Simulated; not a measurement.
## Sr2AlPd2: reading a single point

```
Sr Pd Al
1.0
    -5.15675    0.00000    2.99255
     5.15675    0.00000    2.99255
     0.00000    7.71565    2.99255
Sr Pd Al
4 4 2
Direct
  0.30638 0.64160 0.09872
  0.74032 0.40510 0.90128
  0.39160 0.55638 0.59872
  0.15510 0.99032 0.40128
  0.74642 0.06900 0.24458
  0.31358 0.99100 0.75542
  0.81900 0.99642 0.74458
  0.74100 0.56358 0.25542
  0.00000 0.00000 0.00000
  0.75000 0.25000 0.50000
```

Method: PBE, no spin polarisation; PAW, plane waves to 420 eV, 6×6×6 Γ-centred mesh, fermi-dirac occupations (width 0.1 eV), atoms fixed.

**Question.** What happens at the Fermi level?

**Answer.** It is a metal, with about 5.4 states/eV a cell as the mean within 0.25 eV of the Fermi level.

**Question.** Is the cell too large or too small?

**Answer.** The pressure is 3.2 GPa (compression positive), so with the atoms held at these fractions the cell would first expand.

**Question.** How is the charge shared?

**Answer.** Bader charges in e: Sr +1.21, Al +0.81, Pd -1.62. In the mean Sr gives up most and Pd takes most.

**Question.** What is the formation energy?

**Answer.** -0.66 eV an atom against the elements' usual phases (free molecules for gases, crystals otherwise, with no correction for O₂ or N₂), so it is bound against them; other compounds may still compete. Relaxing would lower it.

**Question.** Where is the largest force?

**Answer.** The largest is on Al9 (and as large on other atoms): 0.12 eV/Å, components (0.00, 0.00, 0.12). It makes 86° with the line to a nearest neighbour, Pd5 at 2.52 Å.

Origin: a database entry at a rescaled volume.

Run time: the run behind this (10 atoms in its input) took 2.2 min of wall time on one thread (processor not recorded). The program was a development build.
